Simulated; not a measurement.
## TiAu under changes of volume

One of the cells (17.572 Å³/atom); the others are scaled copies at fixed shape and fractional positions:

```
CELL_PARAMETERS angstrom
3.27555 0.00000 0.00000
0.00000 3.27555 0.00000
0.00000 0.00000 3.27555
ATOMIC_POSITIONS crystal
Au 0.00000 0.00000 0.00000
Ti 0.50000 0.50000 0.50000
```

Measurements of this composition are mostly on another form, of space group No. 51.

| Quantity | Value |
| --- | --- |
| Program | unnamed code |
| Functional | PBE0 |
| Potentials or basis | built-in PAW |
| Cutoff | 420 eV (not typed: the program's choice for these potentials) |
| k mesh | 4 × 4 × 4 |
| Occupations | fermi-dirac, width 0.05 eV |
| Spin | no spin polarisation |

```csv
volume (Å³/atom),energy over the lowest point (meV/atom),pressure (GPa)
16.194,29.12,6.7
16.538,?,?
17.572,0.00,-4.9
17.917,13.15,-7.4
18.261,31.41,-9.6
```

Q: What does the run at 16.538 Å³/atom give?

A: Energy over the lowest point 18.85 meV/atom; pressure 2.9 GPa.

The energies don't lie on one smooth curve, so no fit is given. The run at 16.538 Å³/atom lies farthest off, from a change of basis, grid or state.

Energies are extrapolated to zero smearing.

Caveats: all runs use coarse meshes; the PAW data sets come from PBE, with cores solved anew for the run's functional, which leaves a small shift of forces and pressure; the thresholds are loose for stress.

Run times: 5 timed runs behind this (PBE0 single point; inputs of 2 atoms) took 6.3 to 7.5 s of wall time each (median 7.2 s), on 2 threads of AMD EPYC 9R45 (Zen 5). Launch command: `dft run input.yaml --threads 2 --pin off --max-ram 5632MiB --backend cpu --events-out ev --progress --plain --runs-dir out`. The hosts were shared, so the times are rough. The program was a development build.
